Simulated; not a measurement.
What is wrong with this input? (Al3Ru2)

Intended: Al3Ru2, PBEsol, plane waves and PAW. The input:

```yaml
crystal:
  lattice:
    - [-1.538900875, 1.538900875, 7.14310203]
    - [1.538900875, -1.538900875, 7.14310203]
    - [1.538900875, 1.538900875, -7.14310203]
  atoms:
    - { symbol: Al, position: [0.0, 0.0, 0.0] }
    - { symbol: Al, position: [0.80618462, 0.80618462, 0.0] }
    - { symbol: Al, position: [0.19381538, 0.19381538, 0.0] }
    - { symbol: Ru, position: [0.60586857, 0.60586857, 0.0] }
    - { symbol: Ru, position: [0.39413143, 0.39413143, 0.0] }
basis:
  ecutwfc: 420
kpoints:
  mp_grid: { grid: [16, 16, 16] }
hamiltonian:
  xc: pbesol
scf:
  occupations: { method: gaussian, width: 0.1 }
  max_iter: 2
output:
  forces: true
  stress: true
  eigenvalues: true
```

Command:

```bash
dft run input.yaml --threads 1 --pin off --max-ram 2560MiB --backend cpu --events-out ev --progress --plain --runs-dir out
```

From the log (HF is the Harris–Foulkes energy, dr2 the density residual in eV):

```text
basis.fft_grid_basis auto: the FFT boxes are laid along the combinations [[1, 0, 1], [0, 1, 1], [0, 0, 1]] of the cell's own vectors, 3.078, 3.078 and 7.467 Å long. The dense box has 24×24×50 points. Along the cell's own vectors, as sized, it would have 50×50×50, 4.34 times as many. Of the 16 symmetry operations that the crystal satisfies within crystal.symmetry.tolerance (time reversal apart …
Pseudopotential: Al, paw, valence charge 3, recommended cutoff 420 eV (normal)
Pseudopotential: Ru, paw, valence charge 16, recommended cutoff 420 eV (normal)
Crystal: 5 atoms, lattice volume = 67.666 Å³
Basis set: ecut = 420 eV, 1331 PW (Γ), FFT grids on a1+a3, a2+a3, a3, exchange–correlation on 48×48×100 points (8 copies of the dense FFT grid, shifted against one another)
Bands: 26, of which v1, the nominal top of the filled ones, is band 21 counted from 1 (20 counted from 0)
Symmetry: 16 space group operations
Space group: I4/mmm (ITA 139), of the structure as read, at distance tolerance 4.1e-5 Å
k-points: 349 of 4096
PAW frozen core: Al, regenerated for the run's functional, and the local potential with it (the file was generated under x = pbe(κ = 0.804, μ = 0.2195), c = pbe(β = 0.0667))
PAW frozen core: Ru, regenerated for the run's functional, and the local potential with it (the file was generated under x = pbe(κ = 0.804, μ = 0.2195), c = pbe(β = 0.0667))
Initial density: superposition of atomic densities, corrected by the library's trained network
SCF iter   1: HF=-13210.021822 eV  Δρ=4.27e-3  dr2=2.40e-2
SCF iter   2: HF=-13210.018492 eV  Δρ=2.23e-3  dr2=7.98e-3
Error: did not converge after 2 iterations: dr2 = 7.98e-3 (threshold 1.00e-7), under the density mixer `msr1`, which `scf.mixing.algorithm: auto` chose by the deck's other keys (type `scf.mixing.algorithm: msr1` to keep it); raise `scf.max_iter`, which need not help a stalled SCF …
```

Task: What is the cause?
A. Too few SCF iterations allowed
B. A key that the program doesn't know
C. Starting moments far too small
D. A cutoff meant in rydberg typed as eV
E. An atom listed twice

Result: A. The limit came before the density residual met its threshold. The cure is a higher or no limit.

Fix:

```diff
 scf:
-  max_iter: 2
```

With the mended input the run converges and gives a pressure of -1.03 GPa, no gap.

The mended run took 30 s on 1 thread of Arm Neoverse V2, on a shared host, peak memory 0.64 GiB.